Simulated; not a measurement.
The system is YCu.

```xyz
2
Lattice="3.4581 0.0000 0.0000 0.0000 3.4581 0.0000 0.0000 0.0000 3.4581" Properties=species:S:1:pos:R:3 pbc="T T T"
Y     0.0000    0.0000    0.0000
Cu    1.7291    1.7291    1.7291
```

The cell comes from a database or a generator and needn't be the stable form of this composition.

| Property | Result |
| --- | --- |
| Program | unnamed code |
| Task | relaxation of cell and atoms |
| Functional | PBEsol |
| Dispersion | D4 |
| Potentials or basis | built-in PAW |
| Cutoff | 420 eV (not typed: the program's choice for these potentials) |
| k mesh | 8 × 8 × 8 |
| Occupations | fermi-dirac, width 0.05 eV |
| Spin | no spin polarisation |

At the start: volume 20.68 Å³/atom.

**Question.** How do energy, volume and symmetry change on relaxing?

**Answer.** It ends after 5 steps and the volume is 19.65 Å³/atom (-5.0 %); space group Pm-3m (No. 221, to 0.05 Å).

The path:
```tsv
step	energy change (eV)	largest force (eV/Å)	volume (Å³)
1	0.0000	0.0000	41.35
2	-0.0153	0.0000	38.06
3	-0.0254	0.0000	39.39
4	-0.0255	0.0000	39.29
5	-0.0251	0.0000	39.29
```

Final structure:
```
Y Cu
1.0
     3.39966    0.00000    0.00000
     0.00000    3.39966    0.00000
     0.00000    0.00000    3.39966
Y Cu
1 1
Cartesian
  0.0000 0.0000 0.0000
  1.6998 1.6998 1.6998
```

Caveat: the plane-wave basis is chosen anew once the cell has moved, so the energies of steps on either side of that aren't comparable; pairwise dispersion overbinds metals, which lowers pressure and volume; the PAW data sets come from PBE, with cores solved anew for the run's functional, which leaves a small shift of forces and pressure.

The PBEsol+D4 cell relaxation behind this (2 atoms in its input) took 5.2 s on 2 threads of Arm Neoverse V1, with a peak memory of 0.33 GiB. The command was `dft run input.yaml --threads 2 --pin off --max-ram 5632MiB --backend cpu --events-out ev --progress --plain --runs-dir out`. The host was shared, so the time is rough. The program was a development build.
